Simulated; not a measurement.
Input and command of a calculation (plane waves; scalar-relativistic PAW potentials unless the input names others):

```yaml
crystal:
  lattice:
    - [3.7979854337, 0.0, 0.0]
    - [0.0, 3.7979854337, 0.0]
    - [0.0, 0.0, 5.0249434621]
  atoms:
    - { symbol: V, position: [0.0, 0.0, 0.0066181357], spin: 0.75 }
    - { symbol: Pb, position: [0.5, 0.5, 0.5860773113] }
    - { symbol: O, position: [0.5, 0.0, 0.8811252085] }
    - { symbol: O, position: [0.0, 0.5, 0.8811252085] }
    - { symbol: O, position: [0.0, 0.0, 0.335054136] }
basis:
  ecutwfc: 420
kpoints:
  mp_grid: { grid: [10, 10, 8] }
hamiltonian:
  xc: pbe
  hubbard: { sites: [{ species: V, l: d, u_eff: 20.0 }] }
scf:
  occupations: { method: gaussian, width: 0.1 }
  max_iter: 75
output:
  forces: true
  eigenvalues: true
  stress: true
magnetization:
  spin_polarized: true
```

```bash
dft run input.yaml --threads 1 --pin off --max-ram 2560MiB --backend cpu --events-out ev --progress --plain --runs-dir out
```

Abridged log:
```
Basis set: ecut = 420 eV, 1401 PW (Γ), exchange–correlation on 54×54×72 points (8 copies of the dense FFT grid, shifted against one another)
Bands: 28, of which v1, the nominal top of the filled ones, is band 23 counted from 1 (22 counted from 0)
Symmetry: 8 space group operations
k-points: 105 of 800 (time reversal used)
SCF iter   1: F=—  HF=-16504.038710 eV  |F-HF|=—  |Δ(HF+E_count)|=         —  Δρ=5.77e-2 (↑4.28e-2 ↓5.77e-2) dr2=5.21e0  dr2_m=5.63e-1  M=1.000 μB ∫|m|=1.756 μB  β_m=1.00  ethr=3.10e-3  ⟨swp⟩=6.2  Hψ=23989  notcnv=0
spin=Collinear: Kerker preconditioning applied to the charge; magnetization (m = ρ↑ − ρ↓) channel mixes plain (no charge-response kernel on spin).
SCF iter   2: F=—  HF=-16505.679140 eV  |F-HF|=—  |Δ(HF+E_count)|=    1.64e0  Δρ=2.67e-2 (↑2.53e-2 ↓2.67e-2) dr2=1.83e0  dr2_m=3.52e-2  M=1.000 μB ∫|m|=2.016 μB  β_m=1.00  ethr=3.10e-3  ⟨swp⟩=2.3  Hψ=11851  notcnv=0  defer=162
spin=Collinear: Resta preconditioning applied to the charge; magnetization (m = ρ↑ − ρ↓) channel mixes plain (no charge-response kernel on spin).
SCF iter   3: F=—  HF=-16506.799560 eV  |F-HF|=—  |Δ(HF+E_count)|=    1.12e0  Δρ=1.45e-2 (↑1.45e-2 ↓1.28e-2) dr2=3.06e-1  dr2_m=8.07e-3  M=1.000 μB ∫|m|=2.156 μB  β_m=1.00  ethr=3.10e-3  ⟨swp⟩=2.8  Hψ=11699  notcnv=0  defer=261
SCF iter   4: F=—  HF=-16507.527676 eV  |F-HF|=—  |Δ(HF+E_count)|=   7.28e-1  Δρ=7.23e-3 (↑7.23e-3 ↓4.68e-3) dr2=1.00e-1  dr2_m=2.20e-3  M=1.000 μB ∫|m|=2.103 μB  β_m=0.30  ethr=6.79e-4  ⟨swp⟩=2.7  Hψ=10009  notcnv=0  defer=258
SCF iter   5: F=—  HF=-16507.947064 eV  |F-HF|=—  |Δ(HF+E_count)|=   4.19e-1  Δρ=4.62e-3 (↑4.62e-3 ↓3.15e-3) dr2=2.62e-2  dr2_m=1.13e-3  M=1.000 μB ∫|m|=2.133 μB  β_m=1.00  ethr=2.23e-4  ⟨swp⟩=2.4  Hψ=10304  notcnv=0  defer=264
SCF iter   6: F=—  HF=-16508.179472 eV  |F-HF|=—  |Δ(HF+E_count)|=   2.32e-1  Δρ=2.76e-3 (↑2.76e-3 ↓1.67e-3) dr2=8.71e-3  dr2_m=8.17e-4  M=1.000 μB ∫|m|=2.149 μB  β_m=1.00  ethr=5.82e-5  ⟨swp⟩=2.6  Hψ=11938  notcnv=0  defer=268
SCF iter   7: F=—  HF=-16508.317980 eV  |F-HF|=—  |Δ(HF+E_count)|=   1.39e-1  Δρ=2.66e-3 (↑2.66e-3 ↓8.65e-4) dr2=3.61e-3  dr2_m=1.15e-3  M=1.000 μB ∫|m|=2.178 μB  β_m=1.00  ethr=1.93e-5  ⟨swp⟩=2.4  Hψ=10684  notcnv=0  defer=266
SCF iter   8: F=—  HF=-16508.412727 eV  |F-HF|=—  |Δ(HF+E_count)|=   9.47e-2  Δρ=2.46e-3 (↑2.46e-3 ↓6.28e-4) dr2=1.62e-3  dr2_m=9.98e-4  M=1.000 μB ∫|m|=2.185 μB  β_m=1.00  ethr=8.01e-6  ⟨swp⟩=2.5  Hψ=12405  notcnv=0  defer=276
   ...
SCF iter  25: F=—  HF=-16509.779181 eV  |F-HF|=—  |Δ(HF+E_count)|=   1.84e-5  Δρ=7.31e-5 (↑7.17e-5 ↓7.31e-5) dr2=1.14e-5  dr2_m=9.94e-7  M=1.029 μB ∫|m|=2.688 μB  β_m=0.86  ethr=4.01e-7  ⟨swp⟩=2.5  Hψ=10516  notcnv=0  defer=217
SCF iter  26: F=—  HF=-16509.779188 eV  |F-HF|=—  |Δ(HF+E_count)|=   7.34e-6  Δρ=2.54e-5 (↑2.54e-5 ↓1.94e-5) dr2=1.10e-6  dr2_m=1.13e-7  M=1.029 μB ∫|m|=2.687 μB  β_m=0.93  ethr=2.53e-8  ⟨swp⟩=2.5  Hψ=10322  notcnv=0  defer=216
SCF iter  27: F=—  HF=-16509.779189 eV  |F-HF|=—  |Δ(HF+E_count)|=   5.08e-7  Δρ=1.24e-5 (↑1.24e-5 ↓5.09e-6) dr2=1.74e-7  dr2_m=1.94e-8  M=1.029 μB ∫|m|=2.687 μB  β_m=0.96  ethr=2.44e-9  ⟨swp⟩=2.5  Hψ=9932  notcnv=0  defer=216
SCF iter  28: F=-16509.779189 eV  HF=-16509.779189 eV  |F-HF|=1.17e-9  |Δ(HF+E_count)|=   2.85e-8  Δρ=3.13e-6 (↑3.13e-6 ↓1.46e-6) dr2=1.19e-8  dr2_m=1.51e-9  M=1.029 μB ∫|m|=2.687 μB  ethr=2.22e-10  ⟨swp⟩=10.5  Hψ=27671  notcnv=0
SCF 1 converged in 28 iterations: F = -16509.779189 eV  dr2 = 1.19e-8
Symmetry: 4 space group operations
k-points: 135 of 800 (time reversal used)
Initial density: read from a saved state, or passed on in memory by an earlier SCF of this step, an earlier step, the calling program or the single point that the run made first
Starting moments: Σ|m| = 0.75 μB on 1 of 5 sites; this step starts from the density that it was given
Initial wavefunctions: those read from a saved state, or passed on in memory by an earlier step or the calling program
SCF iter   1: F=—  HF=-16509.779189 eV  |F-HF|=—  |Δ(HF+E_count)|=         —  Δρ=3.12e-6 (↑3.12e-6 ↓1.46e-6) dr2=1.18e-8  dr2_m=1.51e-9  M=1.029 μB ∫|m|=2.687 μB  ethr=2.63e-11  ⟨swp⟩=1.0  Hψ=47569  notcnv=0
spin=Collinear: Kerker preconditioning applied to the charge; magnetization (m = ρ↑ − ρ↓) channel mixes plain (no charge-response kernel on spin).
SCF iter   2: F=—  HF=-16509.779051 eV  |F-HF|=—  |Δ(HF+E_count)|=   1.38e-4  Δρ=5.18e-5 (↑5.18e-5 ↓2.35e-5) dr2=1.07e-6  dr2_m=1.59e-7  M=1.029 μB ∫|m|=2.687 μB  ethr=2.22e-6  ⟨swp⟩=1.3  Hψ=38997  notcnv=0
SCF iter   3: F=—  HF=-16509.779189 eV  |F-HF|=—  |Δ(HF+E_count)|=   1.38e-4  Δρ=8.72e-6 (↑8.72e-6 ↓4.74e-6) dr2=1.93e-7  dr2_m=5.69e-9  M=1.029 μB ∫|m|=2.687 μB  ethr=2.72e-8  ⟨swp⟩=1.4  Hψ=16662  notcnv=0
SCF iter   4: F=-16509.779189 eV  HF=-16509.779189 eV  |F-HF|=9.60e-10  |Δ(HF+E_count)|=   8.59e-9  Δρ=5.86e-7 (↑5.86e-7 ↓5.69e-7) dr2=1.16e-9  dr2_m=1.60e-11  M=1.029 μB ∫|m|=2.687 μB  ethr=2.22e-10  ⟨swp⟩=1.5  Hψ=16737  notcnv=0
SCF 2 converged in 4 iterations: F = -16509.779189 eV  dr2 = 1.16e-9
an SCF along what the orbitals of the run's state read of its open shells (or to have them read: on a GPU, or by another smearing), with 4 of the crystal's symmetry operations given up (135 k-points in place of 105), reached no lower state that the run goes on to. This is no proof of a minimum
SCF converged after 28 iterations
Magnetization: 1.0291 μB (23.0145 up, 21.9855 down)
Absolute magnetization: 2.6783 μB (∫|ρ↑−ρ↓|, with the PAW one-centre terms)
Spin contamination: 0.6914 ħ² per cell (⟨S²⟩ above its minimum at these occupations)
Per-site moments (μB) at R_I (Å): [(1.22691705, 0.68077858), (-0.02585881, 0.99379743), (-0.15518720, 0.82539417), (-0.15518720, 0.82539417), (-0.35577338, 0.68077858)]
Free energy (F): -16509.779189 eV
Harris-Foulkes:  -16509.779189 eV  (|F-HF|=1.17e-9)
Internal energy: -16509.772919 eV  (E = F + TS)
E sigma→0 (E₀):  -16509.776054 eV
Entropy (-TS):   -0.006270 eV (-1.254 meV/atom)
Fermi energy:    8.450835 eV
--- Forces (eV/Å), atoms counted from 1 ---
  atom   1  V      0.00000000     0.00000000    -7.06180848
  atom   2  Pb     0.00000000     0.00000000     0.13153376
  atom   3  O      0.00000000     0.00000000    -1.19733426
  atom   4  O      0.00000000     0.00000000    -1.19733426
  atom   5  O      0.00000000     0.00000000     9.32483510
--- Stress (GPa, compression-positive) ---
       13.448376       0.000000       0.000000
        0.000000      13.448376       0.000000
        0.000000       0.000000      35.034497
  P = ⅓ Tr σ = 20.6437 GPa (206.437 kbar)
Occupation matrices written to <dir>
```

What is wrong with this input?

The fault is an enormous or negative U (hamiltonian.hubbard: not typed → {"sites": [{"species": "V", "l": "d", "u_eff": 20.0}]}, the first being the value of the sound run). Setting it back cures it. The run converged all the same, with an energy at zero smearing 2.7 eV/atom above the reference's (the Hamiltonian itself differs), pressure 20.64 GPa, largest force 9.325 eV/Å, no gap on the mesh, so convergence alone doesn't show that an input is right. A reference run from the same start on usual settings converged with pressure 0.01 GPa, largest force 0.004 eV/Å, no gap on the mesh.

The run took 4 min on 1 thread of Arm Neoverse V1, on a shared host, peak memory 1.5 GiB.